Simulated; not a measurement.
Crystal: TiRh.

```
Rh Ti
1.0
     2.98800    0.00000    0.00000
     0.00000    2.98800    0.00000
     0.00000    0.00000    3.35000
Rh Ti
1 1
Direct
  0.00000 0.00000 0.00000
  0.50000 0.50000 0.50000
```

| Item | Value |
| --- | --- |
| Program | unnamed code |
| Task | relaxation of cell and atoms |
| Functional | LDA |
| Potentials or basis | built-in PAW |
| Cutoff | 420 eV (not typed: the program's choice for these potentials) |
| k mesh | 9 × 9 × 8 |
| Occupations | fermi-dirac, width 0.05 eV |
| Spin | no spin polarisation |

At the start: volume 14.95 Å³/atom.

**Question.** How do energy, volume and symmetry change on relaxing?

**Answer.** It ends after 6 steps and the volume is 14.07 Å³/atom (-5.9 %); space group P4/mmm (No. 123, to 0.05 Å).

The path:
```tsv
step	energy change (eV)	largest force (eV/Å)	volume (Å³)
1	0.0000	0.0000	29.91
2	-0.0184	0.0000	26.68
3	-0.0758	0.0000	28.29
4	-0.0766	0.0000	28.15
5	-0.0766	0.0000	28.14
6	-0.0760	0.0000	28.14
```

Final structure:
```yaml
crystal:
  lattice:
    - [2.89614, 0.00000, 0.00000]
    - [0.00000, 2.89614, 0.00000]
    - [0.00000, 0.00000, 3.35512]
  atoms:
    - { symbol: Rh, position: [0.00000, 0.00000, 0.00000] }
    - { symbol: Ti, position: [0.50000, 0.50000, 0.50000] }
```

Caveat: the plane-wave basis is chosen anew once the cell has moved, so the energies of steps on either side of that aren't comparable; the PAW data sets come from PBE, with cores solved anew for the run's functional, which leaves a small shift of forces and pressure.

Run time: the LDA cell relaxation behind this (2 atoms in its input) needed 17 s of wall time on 2 threads of AMD EPYC (Zen 3), with a peak memory of 0.38 GiB. Command: `dft run input.yaml --threads 2 --pin off --max-ram 5632MiB --backend cpu --events-out ev --progress --plain --runs-dir out`. The host was shared, and the program was a development build.
